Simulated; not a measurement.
SF6 on a (001) slab of MoS2 (R3m (No. 160)), 3 planes, outer planes S (top) and S (bottom), 1 a cell of 34.4 Å², relaxed and still whole (its atoms last):

```
CELL_PARAMETERS angstrom
6.30590 0.00000 0.00000
-3.15295 5.46107 0.00000
0.00000 0.00000 23.76493
ATOMIC_POSITIONS crystal
S 0.66667 0.33333 0.33663
S 0.66667 0.83333 0.33663
S 0.16667 0.33333 0.33663
S 0.16667 0.83333 0.33663
Mo 0.33330 0.16677 0.40264
Mo 0.33327 0.66650 0.40264
Mo 0.83347 0.16676 0.40263
Mo 0.83332 0.66662 0.40253
S 0.66685 0.33370 0.46851
S 0.66688 0.83317 0.46849
S 0.16664 0.33330 0.46872
S 0.16635 0.83315 0.46852
S 0.51232 0.00404 0.63683
F 0.74728 0.12463 0.59694
F 0.27750 0.88349 0.67676
F 0.63105 0.24527 0.67467
F 0.39355 0.76281 0.59898
F 0.63939 0.89168 0.67521
F 0.38521 0.11636 0.59845
```

Method: DFT PBE+D3(BJ), scalar-relativistic, plane waves, PAW. Settings: cutoff 420 eV, Γ-centred mesh 3×3×1 on the computed 19-atom cell, Gaussian smearing of 0.05 eV; no spin polarisation. The cell repeats along c with a dipole correction in the vacuum.

It binds with 0.26 eV a molecule against the clean slab and the free molecule (no zero-point or thermal terms); its shortest contact is F–S 3.46 Å. Take first-order desorption with no barrier to adsorption, no reaction on the face and an assumed prefactor of 10^13 s⁻¹.

(1) How long does a molecule stay at 473 K?

(2) Where does its peak lie in a desorption experiment heated at 2 K/s?

(3) Is this physisorption or chemisorption?

Results:

(1) τ = ν⁻¹·exp(E/k_BT) with k_BT = 0.0408 eV: E/k_BT = 6.4, so τ ≈ 6×10^-11 s. At about one hit a site a second (10⁻⁶ mbar) the coverage is near τ × 1 s⁻¹, so a layer needs more than atmospheric pressure.

(2) The peak obeys E/(k_B·T_p²) = (ν/β)·exp(−E/k_BT_p). Solving gives T_p ≈ 99 K (E/k_BT_p = 30.4). An error of 0.1 eV in E moves it by about 38 K, and larger molecules have larger prefactors, which lowers it.

(3) The tightest contact, S–S 4.38 Å, is 2.08 times the sum of covalent radii, and deformation and lateral interaction add up to -0.04 eV; under 0.01 e cross the plane between them. This is physisorption.

Wall-clock times, where recorded: PBE+D3(BJ) single point (3 runs, 7 to 19 atoms), 3.8 to 19 s each on 4 threads; PBE+D3(BJ) cell relaxation (3 atoms), 31 s on one thread; PBE+D3(BJ) relaxation (5 runs, 7 to 19 atoms), 11 s to 5.7 min each on 4 threads. They ran on various Arm Neoverse and Intel Xeon processors. Launch command of the longest: `dft run input.yaml --threads 4 --pin off --max-ram 10240MiB --backend cpu --events-out ev --progress --plain --runs-dir out`. This isn't a like-for-like benchmark. The hosts were shared with other jobs. The program was a development build.
